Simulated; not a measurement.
Crystal: InBi.

```
Bi In
1.0
     4.95890    0.00000    0.00000
     0.00000    4.95890    0.00000
     0.00000    0.00000    4.83960
Bi In
2 2
Direct
  0.50000 0.00000 0.60820
  0.00000 0.50000 0.39180
  0.50000 0.50000 0.00000
  0.00000 0.00000 0.00000
```

Base run:

| Quantity | Value |
| --- | --- |
| Program | unnamed code |
| Functional | PBE |
| Potentials or basis | built-in PAW |
| Cutoff | 800 eV |
| Density cutoff | 3200 eV |
| k mesh | 6 × 6 × 6 |
| Occupations | fermi-dirac, width 0.05 eV |
| Spin | no spin polarisation |

Its results: band gap on the k mesh none (metal or under the smearing width); pressure 1.9 GPa; largest force 0.124 eV/Å.

**Question.** The run is repeated on the same cell with these changes: cutoff from 800 eV to 420 eV (not typed: the program's choice for these potentials); spin from no spin polarisation to spin-orbit coupling, no magnetisation; potential files from those of the base run to others of the same set. What comes out?

**Answer.** Band gap on the k mesh none (metal or under the smearing width); pressure 2.8 GPa; largest force 0.106 eV/Å.

Caveats: spin-orbit coupling is left out, which moves the levels of the heavy elements (some runs).

Wall time of the runs with 4 atoms in the input: PBE single point, 9 s; PBE band structure with spin-orbit coupling, 2 min. They ran on 2 threads of Arm Neoverse V2. This isn't a like-for-like benchmark. The hosts were shared with other jobs. The program was a development build.
